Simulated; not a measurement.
# LiBr (Fm-3m): reference runs

Reference runs on LiBr: the cell as given and a disturbed copy.

Everything below comes from runs of the program. Logs are shortened: lines on timing, memory, paths and dates and some standing lists are left out, and cuts for length are marked.

## 1. Starting point

The structure is cubic, space group Fm-3m (No. 225). The conventional cell has a = 5.501 Å, b = 5.501 Å, c = 5.501 Å, α = 90.00°, β = 90.00°, γ = 90.00°. Around Br (site symmetry m-3m) lie 6 Li at 2.75 Å. Li (site symmetry m-3m) is surrounded by 6 Br at 2.75 Å.

## 2. Single point, PBE

Contents of input.yaml:

```yaml
crystal:
  lattice:
    - [0.0, 2.75065, 2.75065]
    - [2.75065, 0.0, 2.75065]
    - [2.75065, 2.75065, 0.0]
  atoms:
    - { symbol: Br, position: [0.5, 0.5, 0.5] }
    - { symbol: Li, position: [0.0, 0.0, 0.0] }
hamiltonian:
  xc: pbe
  pseudopotentials: { kind: paw }
kpoints:
  mp_grid: { grid: [8, 8, 8] }
scf:
  occupations: { method: fermi_dirac, width: 0.05 }
output:
  forces: true
  stress: true
  eigenvalues: true
  write_density: true
  write_potential: true
  elf: true
  volumetric_format: npy
```

Potentials or basis: built-in PAW.

Run with:

```
$ dft run input.yaml --threads 1 --pin off --max-ram 2560MiB --backend cpu --events-out ev --progress --plain --runs-dir out
```

Output:

```text
Warning: RAYON_NUM_THREADS=1 ignored (pool sized by the plan → 1); use --threads N
Engine: dft, aarch64-unknown-linux-gnu
Pseudopotentials: kind: paw
Pseudopotential: Br, paw, valence charge 7, recommended cutoff 420 eV (normal), Br.paw
Pseudopotential: Li, paw, valence charge 3, recommended cutoff 420 eV (normal), Li.paw
Functional definition: PBE
  parameter kappa = 0.804
  parameter beta = 0.06672455060314922
  exchange = pbe_x(kappa = kappa, mu = beta*pi^2/3)
  correlation = pbe_c(beta = beta)
Crystal: 2 atoms, lattice volume = 41.623 Å³
Basis set: ecut = 420 eV, 869 PW (Γ), exchange–correlation on 54×54×54 points (8 copies of the dense FFT grid, shifted against one another)
Bands: 9, of which v1, the nominal top of the filled ones, is band 5 counted from 1 (4 counted from 0)
Symmetry: 48 space group operations
Space group: Fm-3m (ITA 225), of the structure as read, at distance tolerance 3.5e-5 Å
k-points: 29 of 512
Non-local potential: Br, projectors of the file, l = 0: 2, l = 1: 2, l = 2: 2
Non-local potential: Li, projectors of the file, l = 0: 3, l = 1: 2, l = 2: 1
PAW form: soft (Blöchl's): semilocal exchange-correlation on the pseudo side does not see the compensation charge
PAW one-centre angular grid: Br, 110 points (default); XC on 64 Gauss nodes
PAW one-centre angular grid: Li, 110 points (default); XC on 64 Gauss nodes
Initial density: superposition of atomic densities (neutral atoms: chi_scale 0, normalization atom), corrected by the library's trained network
Initial wavefunctions: pseudopotential atomic-orbital guess
Functional: x = pbe(κ = 0.804, μ = 0.2195149727645171), c = pbe(β = 0.06672455060314922)
SCF iter   1: F=—  HF=-2990.959286 eV  |F-HF|=—  |Δ(HF+E_count)|=         —  Δρ=4.40e-4  dr2=1.37e-4  ethr=1.77e-3  ⟨swp⟩=7.5  Hψ=1955  notcnv=0
preconditioner: auto → none  [insulator: Δε(μ)=4.935 eV  Ē_g=12.922 eV  σ=0.050 eV  W_gap=1.00  n_scr=8 (ndim 8)  ℏωp=16.3 eV  f_vac=0.000  D(μ)=0.00/eV (n_scr^D=0)  ε∞_Penn≈2.6]
SCF iter   2: F=—  HF=-2990.959335 eV  |F-HF|=—  |Δ(HF+E_count)|=   4.86e-5  Δρ=1.14e-4  dr2=4.54e-6  ethr=1.37e-6  ⟨swp⟩=2.9  Hψ=670  notcnv=0
SCF iter   3: F=—  HF=-2990.959342 eV  |F-HF|=—  |Δ(HF+E_count)|=   7.21e-6  Δρ=4.55e-5  dr2=4.08e-7  ethr=4.54e-8  ⟨swp⟩=2.5  Hψ=403  notcnv=0
iter 4 did not close the SCF: its close was put off for the readings that it lacked (scf_convergence_deferred on its scf_iter line)
SCF iter   4: F=-2990.959342 eV  HF=-2990.959342 eV  |F-HF|=3.23e-9  |Δ(HF+E_count)|=   2.19e-7  Δρ=3.25e-6  dr2=6.37e-9  ethr=4.08e-9  ⟨swp⟩=2.0  Hψ=406  notcnv=0
iter 5 did not close the SCF: its close was put off for the readings that it lacked (scf_convergence_deferred on its scf_iter line)
SCF iter   5: F=-2990.959342 eV  HF=-2990.959342 eV  |F-HF|=2.15e-10  |Δ(HF+E_count)|=  8.06e-10  Δρ=9.26e-7  dr2=3.38e-10  ethr=6.37e-11  ⟨swp⟩=2.0  Hψ=377  notcnv=0
SCF iter   6: F=-2990.959342 eV  HF=-2990.959342 eV  |F-HF|=2.73e-12  |Δ(HF+E_count)|=  9.50e-11  Δρ=1.06e-7  dr2=4.14e-12  ethr=3.38e-12  ⟨swp⟩=5.0  Hψ=1264  notcnv=0
SCF 1 converged in 6 iterations: F = -2990.959342 eV  dr2 = 4.14e-12
SCF converged after 6 iterations
Free energy (F): -2990.959342 eV
Harris-Foulkes:  -2990.959342 eV  (|F-HF|=2.73e-12)
Internal energy: -2990.959342 eV  (E = F + TS)
E sigma→0 (E₀):  -2990.959342 eV
Fermi energy:    4.589265 eV
--- Per-component energies (eV) ---
  E_band       = -102.161645
  E_kinetic    = 155.619823
  E_local      = -312.155525  (includes V_loc(G=0)·N_el)
  E_nonlocal   = 37.109601
  E_hartree    = 79.958229
  E_xc         = -275.940628
  E_vxc        = -118.310257  (∫ρ·V_xc dr)
  E_paw        = -2267.625741  (= ΣΔE_a)
  E_vpaw       = -24.341734  (= ΣTr[D̂ρ^β])
  E_aug_tail   = 0.000004  (compensation charges beyond the density's cutoff)
  E_ewald      = -407.925104
  E_smearing   = -0.000000  (= −TS)
  E_closure    = -0.000000  (closes the sum)
  Σ components = -2990.959342   (vs F -2990.959342, Δ=0.00e0)
--- Forces (eV/Å), atoms counted from 1 ---
  atom   1  Br     0.00000000    -0.00000000    -0.00000000
  atom   2  Li    -0.00000000     0.00000000    -0.00000000
  max |Σ_I F_I| component: 1.18e-29 eV/Å
--- Stress (GPa, compression-positive) ---
        0.137145       0.000000       0.000000
       -0.000000       0.137145      -0.000000
        0.000000      -0.000000       0.137145
  P = ⅓ Tr σ = 0.1371 GPa (1.371 kbar)
--- Band table (eV; the first three rows and the last of 29) ---
  k-point 0: bands = ["-42.3470", "-11.3922", "2.0397", "2.0397", "2.0397", "6.9775", "12.5532", "12.5532", "12.5532"]
  k-point 1: bands = ["-42.3469", "-11.3289", "1.4556", "1.9975", "1.9975", "7.5043", "11.8074", "12.3678", "12.3678"]
  k-point 2: bands = ["-42.3465", "-11.1689", "0.3661", "1.9015", "1.9015", "8.0094", "11.2395", "11.2395", "11.7775"]
  k-point 28: bands = ["-42.3457", "-10.7360", "-0.0973", "-0.0973", "0.9011", "10.0506", "10.6110", "11.4933", "11.4933"]
```

Run time: 0.95 s. Hardware: 1 thread of Arm Neoverse V2, shared host; peak memory 0.27 GiB.

Results:

```
Free energy            : -2990.9593 eV
Pressure               : 0.1 GPa
Band gap on the k mesh : 4.94 eV, direct
```

Levels at points of the mesh, in eV from the valence-band top:
```tsv
k point	band 2	band 3	band 4	band 5	band 6	band 7	band 8	band 9
(0.00, 0.00, 0.00)	-13.43	0.00	0.00	0.00	4.94	10.51	10.51	10.51
(0.00, 0.00, -0.50)	-12.96	-2.88	-0.26	-0.26	5.63	8.11	8.11	11.75
(0.00, -0.50, -0.50)	-12.77	-2.88	-1.14	-1.14	6.24	7.12	11.62	12.43
```

A hybrid or GW would open this gap; PBE tends to underestimate it.

## 3. Single point, PBE (atoms moved at random, drawn with an rms of 0.05 Å)

Contents of input.yaml:

```yaml
crystal:
  lattice:
    - [0.0, 2.75065, 2.75065]
    - [2.75065, 0.0, 2.75065]
    - [2.75065, 2.75065, 0.0]
  atoms:
    - { symbol: Br, position: [0.480858, 0.511124, 0.508819] }
    - { symbol: Li, position: [0.018603, -0.006853, -0.001086] }
hamiltonian:
  xc: pbe
  pseudopotentials: { kind: paw }
kpoints:
  mp_grid: { grid: [8, 8, 8] }
scf:
  occupations: { method: fermi_dirac, width: 0.05 }
output:
  forces: true
  stress: true
  eigenvalues: true
```

Potentials or basis: built-in PAW.

Run with:

```
$ dft run input.yaml --threads 1 --pin off --max-ram 2560MiB --backend cpu --events-out ev --progress --plain --runs-dir out
```

Output:

```text
Warning: RAYON_NUM_THREADS=1 ignored (pool sized by the plan → 1); use --threads N
[... 9 set-up lines as earlier in the session ...]
Crystal: 2 atoms, lattice volume = 41.623 Å³
Basis set: ecut = 420 eV, 869 PW (Γ), exchange–correlation on 54×54×54 points (8 copies of the dense FFT grid, shifted against one another)
Bands: 9, of which v1, the nominal top of the filled ones, is band 5 counted from 1 (4 counted from 0)
Symmetry: 1 space group operations
Space group: P1 (ITA 1), of the structure as read, at distance tolerance 3.5e-5 Å
k-points: 260 of 512 (time reversal used)
[... 8 set-up lines as earlier in the session ...]
SCF iter   1: F=—  HF=-2990.955668 eV  |F-HF|=—  |Δ(HF+E_count)|=         —  Δρ=3.80e-4  dr2=9.53e-5  ethr=1.77e-3  ⟨swp⟩=7.3  Hψ=17456  notcnv=0
preconditioner: auto → none  [insulator: Δε(μ)=4.928 eV  Ē_g=12.930 eV  σ=0.050 eV  W_gap=1.00  n_scr=8 (ndim 8)  ℏωp=16.3 eV  f_vac=0.000  D(μ)=0.00/eV (n_scr^D=0)  ε∞_Penn≈2.6]
SCF iter   2: F=—  HF=-2990.955717 eV  |F-HF|=—  |Δ(HF+E_count)|=   4.93e-5  Δρ=1.53e-4  dr2=1.39e-5  ethr=9.53e-7  ⟨swp⟩=3.1  Hψ=6228  notcnv=0
SCF iter   3: F=—  HF=-2990.955711 eV  |F-HF|=—  |Δ(HF+E_count)|=   6.57e-6  Δρ=6.33e-5  dr2=1.84e-6  ethr=1.39e-7  ⟨swp⟩=2.0  Hψ=3380  notcnv=0
iter 4 did not close the SCF: its close was put off for the readings that it lacked (scf_convergence_deferred on its scf_iter line)
SCF iter   4: F=-2990.955710 eV  HF=-2990.955710 eV  |F-HF|=7.40e-8  |Δ(HF+E_count)|=   6.55e-7  Δρ=1.75e-5  dr2=6.53e-8  ethr=1.84e-8  ⟨swp⟩=2.3  Hψ=3192  notcnv=0
iter 5 did not close the SCF: its close was put off for the readings that it lacked (scf_convergence_deferred on its scf_iter line)
SCF iter   5: F=-2990.955710 eV  HF=-2990.955710 eV  |F-HF|=6.15e-9  |Δ(HF+E_count)|=   1.05e-7  Δρ=3.35e-6  dr2=4.81e-9  ethr=6.53e-10  ⟨swp⟩=2.0  Hψ=3514  notcnv=0
SCF iter   6: F=-2990.955710 eV  HF=-2990.955710 eV  |F-HF|=9.37e-11  |Δ(HF+E_count)|=   7.78e-9  Δρ=4.21e-7  dr2=4.33e-11  ethr=4.81e-11  ⟨swp⟩=2.0  Hψ=7718  notcnv=0
SCF 1 converged in 6 iterations: F = -2990.955710 eV  dr2 = 4.33e-11
SCF converged after 6 iterations
Free energy (F): -2990.955710 eV
Harris-Foulkes:  -2990.955710 eV  (|F-HF|=9.37e-11)
Internal energy: -2990.955710 eV  (E = F + TS)
E sigma→0 (E₀):  -2990.955710 eV
Fermi energy:    4.585319 eV
--- Per-component energies (eV) ---
  E_band       = -102.173955
  E_kinetic    = 155.669205
  E_local      = -312.626450  (includes V_loc(G=0)·N_el)
  E_nonlocal   = 37.120742
  E_hartree    = 80.168095
  E_xc         = -275.958385
  E_vxc        = -118.332659  (∫ρ·V_xc dr)
  E_paw        = -2267.626695  (= ΣΔE_a)
  E_vpaw       = -24.340957  (= ΣTr[D̂ρ^β])
  E_aug_tail   = 0.000004  (compensation charges beyond the density's cutoff)
  E_ewald      = -407.702224
  E_smearing   = -0.000000  (= −TS)
  E_closure    = -0.000000  (closes the sum)
  Σ components = -2990.955710   (vs F -2990.955710, Δ=0.00e0)
--- Forces (eV/Å), atoms counted from 1 ---
  atom   1  Br    -0.03853874     0.03847157     0.02623526
  atom   2  Li     0.03853799    -0.03847020    -0.02623372
  max |Σ_I F_I| component: 1.54e-6 eV/Å
--- Stress (GPa, compression-positive) ---
        0.283017       0.004359       0.002835
        0.004359       0.282502      -0.002829
        0.002835      -0.002829       0.198172
  P = ⅓ Tr σ = 0.2546 GPa (2.546 kbar)
--- Band table (eV; the first three rows and the last of 260) ---
  k-point 0: bands = ["-42.3369", "-11.3957", "2.0279", "2.0326", "2.0458", "6.9753", "12.4601", "12.5116", "12.5340"]
  k-point 1: bands = ["-42.3368", "-11.3326", "1.4485", "1.9886", "2.0006", "7.4987", "11.7821", "12.3494", "12.3631"]
  k-point 2: bands = ["-42.3364", "-11.1729", "0.3614", "1.8910", "1.9016", "8.0032", "11.2552", "11.2676", "11.7780"]
  k-point 259: bands = ["-42.3359", "-10.9261", "-0.8404", "1.7657", "1.7743", "7.6740", "10.1722", "10.1769", "13.7923"]
```

It took 6.9 s on 1 thread of Arm Neoverse V2, shared host; peak memory 0.4 GiB.

What came out:

```
Free energy            : -2990.9557 eV
Pressure               : 0.3 GPa
Largest force          : 0.060 eV/Å
Band gap on the k mesh : 4.93 eV, direct
```

Forces in eV/Å, atoms in the order of the input:
```
Br  -0.039  0.038  0.026
Li   0.039 -0.038 -0.026
```

Stress tensor (GPa, compression positive):
```
0.28 0.00 0.00
0.00 0.28 0.00
0.00 0.00 0.20
```
